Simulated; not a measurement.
Pb: computed properties

These are results of DFT PBEsol, scalar-relativistic, plane waves, PAW, not measurements.

Plane waves to 420 eV, a k mesh through Γ of 14×14×14 on the computed 1-atom cell and Gaussian smearing (0.10 eV); no spin polarisation.

The structure is relaxed at this level of theory with its symmetry kept.

```xyz
1
Lattice="0.0000 2.4669 2.4669 2.4669 0.0000 2.4669 2.4669 2.4669 0.0000" Properties=species:S:1:pos:R:3 pbc="T T T"
Pb    0.0000    0.0000    0.0000
```

(1) Formation energy from the elements' standard states (uncorrected)?

(2) Density of states at the Fermi level?

(3) Löwdin character within 0.5 eV of the Fermi level?

(4) Bulk modulus?

(5) Its pressure derivative?

(6) Bader charges (e)?

Spin-orbit coupling is left out, which matters for the bands of heavy elements.

Results:

(1) -0.006 eV/atom.

(2) 0.50 states/eV per cell.

(3) Pb 6p 86 %, Pb 6s 11 %.

(4) 48 GPa.

(5) 5.4.

(6) Pb (1 in the cell) 0.00.

Run times: 7 of the runs behind this needed 1.5 to 7 s of wall time each (median 1.6 s), on 1 to 4 threads of Arm Neoverse V1 or Arm Neoverse V2 (where recorded). Some hosts were shared with other jobs. The program was a development build.
